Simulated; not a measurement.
LiO:

```
CELL_PARAMETERS angstrom
2.67161 0.00000 0.00000
0.00000 2.67161 0.00000
0.00000 0.00000 2.13188
ATOMIC_POSITIONS crystal
O 0.50000 0.50000 0.50000
Li 0.00000 0.00000 0.00000
```

The cell comes from a database or a generator and needn't be the stable form of this composition.

Base run:

```yaml
Program: an electronic-structure code
Functional: PBE
Potentials_or_basis: built-in PAW
Cutoff: "420 eV (not typed: the program's choice for these potentials)"
k_mesh: 10 × 10 × 12
Occupations: fermi-dirac, width 0.05 eV
Spin: no spin polarisation
```

Its results: band gap on the k mesh none (metal or under the smearing width); pressure -1.4 GPa.

Q: The run is repeated on the same cell with these changes: functional from PBE to LDA. What comes out?

A: Band gap on the k mesh none (metal or under the smearing width); pressure -10.9 GPa.

LDA binds more tightly than PBE, so the same cell stands under less pressure.

Caveats: an odd number of electrons without spin polarisation forces a metal; a magnetic or distorted state may lie lower; the PAW data sets come from PBE, with cores solved anew for the run's functional, which leaves a small shift of forces and pressure (some runs).

Wall times with 2 atoms in the input: LDA band structure, 0.72 s; PBE band structure, 0.85 s. They ran on 2 threads of Intel Xeon 6975P-C (Granite Rapids). Each time covers all that its run computed. The hosts were shared, and the program was a development build.
